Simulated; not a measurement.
## Mo3Se4: what a change does to the field gradients

Base: a structure deposited in the COD whose atoms were relaxed with PBE, the cell held.

```xyz
14
Lattice="4.7725 2.7554 3.7367 -4.7725 2.7554 3.7367 0.0000 -5.5108 3.7367" Properties=species:S:1:pos:R:3 pbc="T T T"
Mo   -0.9102   -1.2533    4.4215
Mo    1.5405   -0.1616    4.4215
Mo   -0.6303    1.4149    4.4215
Mo    0.9102    1.2533    6.7886
Mo   -1.5405    0.1616    6.7886
Mo    0.6303   -1.4149    6.7886
Se    1.2047   -2.7235    4.6865
Se    1.7562    2.4051    4.6865
Se   -2.9610    0.3184    4.6865
Se   -1.2047    2.7235    6.5235
Se   -1.7562   -2.4051    6.5235
Se    2.9610   -0.3184    6.5235
Se    0.0000    0.0000    2.3966
Se    0.0000    0.0000    8.8134
```

Sites (sets of like atoms) are named by element and the number of their first atom in this list.

Computed with an electronic-structure code: DFT, PBE, plane waves and PAW, scalar-relativistic, 420 eV cutoff, Γ-centred 6×6×6 k-points, Fermi–Dirac smearing 0.05 eV.

(1) Variant: z stretched by 2 %, ions relaxed. What happens to the gradients (10²¹ V/m²)?

Results:

(1) 

```
site               atoms  V_zz base  η base  V_zz variant  η variant
  Mo    1, 2, 3, 4, 5, …       3.54    0.66          2.97       0.73
 Se7  7, 8, 9, 10, 11, …      -8.81    0.74         -8.74       0.71
Se13              13, 14      -3.37    0.00         -3.90       0.00
```

The largest change of V_zz is on Mo, from 3.54 to 2.97. In per cent, |V_zz| changes by -16 on Mo, -1 to +16 on Se (all sites that start above 2).

The run finds no gap above 0.1 eV (a metal, or nearly one), so the gradients can move by 10 % or more with the k-mesh. Without spin–orbit coupling (the program notes it for Mo) the gradients can shift by some per cent, and by up to a factor of two, as the program warns.

Time and hardware: of two timed runs behind this (inputs of 14 atoms), the shorter took 74 s of wall time and the longer 91 s, on 4 threads of Intel Xeon Platinum 8259CL (Skylake/Cascade Lake). Launch command: `dft run input.yaml --threads 4 --pin off --max-ram 8192MiB --backend cpu --events-out ev --progress --plain --runs-dir out`. The hosts were shared, so the times are rough. The program was a development build.
